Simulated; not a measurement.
**Perturbing BaH2**

Base: a COD entry, its atoms then relaxed with PBE in this cell.

```
Ba H
1.0
     6.79200    0.00000    0.00000
     0.00000    4.16800    0.00000
     0.00000    0.00000    7.85800
Ba H
4 8
Direct
  0.26059 0.25000 0.88818
  0.23941 0.75000 0.38818
  0.76059 0.25000 0.61182
  0.73941 0.75000 0.11182
  0.02794 0.25000 0.18119
  0.47206 0.75000 0.68119
  0.52794 0.25000 0.31881
  0.97206 0.75000 0.81881
  0.64595 0.25000 0.92817
  0.85405 0.75000 0.42817
  0.14595 0.25000 0.57183
  0.35405 0.75000 0.07183
```

Atom numbers follow the list; atoms alike are taken as one site, whose name carries the number of the first.

The numbers come from a DFT calculation (PBE, plane waves and PAW (field gradients read without the response of the frozen cores, which leaves them typically 4 to 6 % off), scalar-relativistic, 420 eV cutoff, Γ-centred 4×7×4 k-points, Fermi–Dirac smearing 0.02 eV).

Gradients in 10²¹ V/m²:

```tsv
site	atoms	V_zz base	η base	V_zz variant	η variant
Ba1	1	5.01	0.80	4.92	0.80
Ba2	2	5.01	0.80	5.27	0.79
Ba3	3	5.01	0.80	4.93	0.79
Ba4	4	5.01	0.80	5.73	0.98
H5	5	-0.026	0.38	-0.028	0.37
H6	6	-0.026	0.38	-0.026	0.38
H7	7	-0.026	0.38	-0.029	0.44
H8	8	-0.026	0.38	-0.032	0.42
H9	9	0.056	0.56	0.062	0.13
H10	10	0.056	0.56	0.068	0.36
H11	11	0.056	0.56	0.056	0.56
H12	12	0.056	0.56	0.060	0.62
```

**Question.** Which change was made?
A. volume scaled by 0.97, ions at fixed fractional positions
B. atom 4 (Ba) moved by 0.05 Å along (0.000, 0.000, 0.050) Å
C. equal xy, yz and zx engineering shear strains of -2 %, ions at fixed fractional positions
D. x and y stretched by 3 %, ions at fixed fractional positions

**Answer.** B. It leaves 12 symmetry-distinct sites where the base has 3, which no other option does. The largest change of V_zz is on Ba4, from 5.01 to 5.73. In per cent, |V_zz| changes by -2 to +14 on Ba (all sites that start above 0.5). Where |V_zz| stays above 0.1, η moves most on Ba4, from 0.80 to 0.98.

Without spin–orbit coupling (the program notes it for Ba) the gradients can shift by some per cent, and by up to a factor of two, as the program warns.
For the variant: The atoms aren't relaxed after the move (largest force 0.3 eV/Å).

Run times: 5 timed runs behind this (inputs of 12 atoms) took 9.5 to 37 s of wall time each (median 16 s), on one thread of AMD EPYC 9R14 (Zen 4). Launch command: `dft run input.yaml --threads 1 --pin off --max-ram 3072MiB --backend cpu --events-out ev --progress --plain --runs-dir out`. The hosts were shared with other jobs. The program was a development build.
